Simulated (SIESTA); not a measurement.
The system is CaHI.

```xyz
6
Lattice="4.0710 0.0000 0.0000 0.0000 4.0710 0.0000 0.0000 0.0000 8.9410" Properties=species:S:1:pos:R:3 pbc="T T T"
I     2.0355    0.0000    2.9058
I     0.0000    2.0355    6.0352
Ca    2.0355    0.0000    7.5104
Ca    0.0000    2.0355    1.4306
H     2.0355    2.0355    0.0000
H     0.0000    0.0000    0.0000
```

- Program: SIESTA 5.4.2
- Task: single point
- Functional: PBE
- Potentials or basis: PseudoDojo 0.4 standard (PBE files)
- Basis: DZP (energy shift 0.003 Ry; two zetas on semicore shells; d shell added on Ca)
- Grid cutoff: 800 Ry
- Energy shift: 0.003 Ry
- k mesh: 7 × 7 × 3
- Occupations: fermi-dirac, width 0.05 eV
- Spin: no spin polarisation

On this cell: pressure -1.1 GPa; largest force 1.029 eV/Å; band gap on the k mesh 3.38 eV, indirect (least direct gap 3.43 eV).

The same run follows on a disturbed copy (atoms moved at random, drawn with an rms of 0.05 Å):

```xyz
6
Lattice="4.0710 0.0000 0.0000 0.0000 4.0710 0.0000 0.0000 0.0000 8.9410" Properties=species:S:1:pos:R:3 pbc="T T T"
I     2.0323   -0.0416    2.9599
I     0.0075    2.0647    6.0414
Ca    2.0711   -0.0204    7.5087
Ca   -0.0216    2.0582    1.4517
H     2.0200    2.0551   -0.0232
H     0.0202   -0.0519    0.0002
```

Task: What does the disturbed cell give?

Result: The energy moves by +5.5 meV/atom; pressure -1.2 GPa; largest force 1.049 eV/Å; band gap on the k mesh 3.34 eV, indirect (least direct gap 3.38 eV).

Forces on the atoms (eV/Å):
```
I   -0.021  0.119  0.040
I    0.038 -0.112 -0.157
Ca  -0.089  0.082  1.026
Ca   0.061 -0.122 -1.040
H    0.055 -0.064  0.087
H   -0.045  0.097  0.043
```

Stress tensor (GPa, compression positive):
```
-0.86 -0.03  0.03
-0.03 -0.92  0.26
 0.03  0.26 -1.79
```

Caveats: spin-orbit coupling is left out, which moves the levels of the heavy elements; an odd mesh through Γ misses points on the zone boundary, where band edges often lie; the basis of atomic orbitals isn't converged, which shifts pressures, moduli and gaps; forces of over 1 eV/Å show positions far from the minimum, so gaps and moduli don't describe the material at rest (some runs).

Of two timed runs behind this (PBE single point; inputs of 6 atoms), the shorter took 89 s of wall time and the longer 97 s, on one thread of Arm Neoverse V1. Launch command: `siesta < CaHI.fdf > CaHI.out 2>&1`. The hosts were shared with other jobs.
